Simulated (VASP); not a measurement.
A run of VASP 6.6.1 is set up as follows.

INCAR

```
SYSTEM = Ti2CN
PREC = Accurate
ENCUT = 520
EDIFF = 1E-7
ISMEAR = -1
SIGMA = 0.05
LREAL = .False.
LASPH = .True.
NELM = 60
ALGO = Normal
ISIF = 2
LWAVE = .False.
LCHARG = .False.
GGA = PS
NBANDS = 24
```

The input KPOINTS:

```
Automatic mesh
0
Gamma
  10 10 10
  0 0 0
```

The input POSCAR:

```
Ti2CN
1.0
    1.5136240179      0.8738912342      4.9555283065
   -1.5136240179      0.8738912342      4.9555283065
    0.0000000000     -1.7477824684      4.9555283065
Ti N C
2 1 1
Direct
    0.2330600000      0.2746590000      0.2365690000
    0.7451450000      0.7359380000      0.7587450000
    0.5171490000      0.4885060000      0.4947810000
   -0.0069330000      0.0096830000      0.0102840000
```

Potentials or basis: VASP PAW PBE potentials, release 64 (Ti_sv, N, C).

Command:

```bash
$ cat potpaw_PBE.64/Ti_sv/POTCAR potpaw_PBE.64/N/POTCAR potpaw_PBE.64/C/POTCAR > POTCAR
$ mpirun -np 1 vasp_std > vasp.out
```

Question: What does it give for the pressure?

Answer: -4.7 GPa.

Question: Estimate the largest force.

Answer: 1.631 eV/Å.

Question: Predict the band gap on the k mesh.

Answer: None (metal or under the smearing width).

Forces in eV/Å, atoms in the order of the input:
```
Ti   0.655 -0.218  0.716
Ti  -0.167  0.253  0.972
N   -0.748 -0.183 -0.085
C    0.259  0.148 -1.604
```

Caveat: the PAW data sets were made with another functional, which shifts forces and pressure a little.

Timing: the PBEsol single point behind this (4 atoms in its input) took 13 min (wall time) on one MPI rank of Intel Xeon 6975P-C (Granite Rapids). The host was shared with other jobs, which can slow a run.
